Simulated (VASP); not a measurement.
GaP, 4 atoms in the cell. Symmetry: P6_3mc, No. 186, hexagonal system. Conventional cell: a = 3.842 Å, b = 3.842 Å, c = 6.333 Å, α = 90.00°, β = 90.00°, γ = 120.00°. Ga (site symmetry 3m) has 4 P at 2.36 to 2.37 Å as nearest neighbours. P (site symmetry 3m) is surrounded by 4 Ga at 2.36 to 2.37 Å. Measurements of this composition are mostly on another form, of space group No. 216.

- Program: VASP 6.6.1
- Task: single point
- Functional: PBE
- Potentials or basis: VASP PAW PBE potentials, release 64 (Ga_d, P)
- Cutoff: 520 eV
- k mesh: 8 × 8 × 4
- Occupations: gaussian, width 0.024 eV
- Spin: no spin polarisation
- Further INCAR settings: ALGO = Normal; EDIFF = 1e-06

Potentials or basis: VASP PAW PBE potentials, release 64 (Ga_d, P).

Run with:

```console
$ cat potpaw_PBE.64/Ga_d/POTCAR potpaw_PBE.64/P/POTCAR > POTCAR
$ mpirun -np 1 vasp_std > vasp.out
```

Hardware: 1 thread of Intel(R) Xeon(R) 6975P-C (Granite Rapids), with other jobs on the host.

How long does it take, and how much memory?

Run time: 31 s on 1 thread of Intel(R) Xeon(R) 6975P-C (Granite Rapids), on a shared host, peak memory 0.21 GiB. Counts: scf iterations 13, k points 30.
